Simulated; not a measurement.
## Pb: the change of pressure with volume scale

Periodic Kohn-Sham DFT of a crystal at fixed atoms, scaled to volume_scale times the given cell; pressure positive in compression, energy less spherical unpolarised free atoms, largest_vzz the field gradient of largest size among the nuclei. The results are calculated, by an electronic-structure code.

The cell before it is scaled or strained (space group Fd-3m, No. 227):
```
cell vectors (Å)
   0.0000     3.4390     3.4390
   3.4390     0.0000     3.4390
   3.4390     3.4390     0.0000
atoms (fractions of the cell vectors)
Pb  0.00000  0.00000  0.00000
Pb  0.25000  0.25000  0.25000
```

Settings of every row: method frozen-core PAW; functional PBE; relativity scalar; k mesh 8x8x8; filling fermi-dirac; smearing width 0.05 eV; wave cutoff 420 eV; paw set soft_2.

Atom start moment: 0 on all atoms.

Limits: no spin-orbit coupling on heavy atoms; the cell comes from a prototype or a list of computed structures and needn't be the stable phase.

| row | volume scale | V (Å³/atom) | pressure (GPa) |
| --- | --- | --- | --- |
| 1 | 0.94 | 38.232 | 4.941 |
| 2 | 0.95 | 38.638 | 4.449 |
| 3 | 0.96 | 39.045 | 3.984 |
| 4 | 0.98 | 39.859 | 3.127 |
| 5 | 0.99 | 40.265 | 2.732 |
| 6 | 1 | 40.672 | 2.359 |
| 7 | 1.01 | 41.079 | 2.005 |
| 8 | 1.02 | 41.486 | 1.67 |
| 9 | 1.04 | 42.299 | ? |
| 10 | 1.05 | 42.706 | 0.767 |
| 11 | 1.06 | 43.112 | 0.497 |

Question: what pressure should row 9 give?

Worked fit of pressure. Take u = (V_r/V)^(2/3) − 1 with V_r = 40.468 Å³ an atom, which is twice the finite (Eulerian) strain; such expansions in the strain, on which the Birch-Murnaghan equation of state is built, carry the rest volume and the bulk modulus. The shown rows have u = 0.03862, 0.03133, 0.02415, 0.01016, 0.00336, -0.00335, -0.00994, -0.01643, -0.03525, -0.04132. Least squares give pressure = 2.5437 + 55.726 × u + 157.29 × u² + 180 × u³ GPa; a parabola predicts inner rows, each left out in turn, worse (root mean square 0.0022 against 0.0006 GPa). The rows lie off it by 0.000, -0.001, 0.000, 0.001, -0.001, 0.000, 0.000, 0.000, 0.000, 0.000. The withheld row has u = -0.02907, so the fit gives 2.5437 + 55.726 × (-0.02907) + 157.29 × (-0.02907)² + 180 × (-0.02907)³ = 1.052 GPa.

The calculation gave 1.052 GPa. The fit meets it to the printed digit.

Cost: 11 timed runs behind this (inputs of 2 atoms) took 3.8 to 20 s of wall time each (median 4.4 s), on one thread of Arm Neoverse V1. Launch command: `dft run input.yaml --threads 1 --pin off --max-ram 3072MiB --backend cpu --events-out ev --progress --plain --runs-dir out`. The hosts were shared, so the times are rough. The program was a development build.
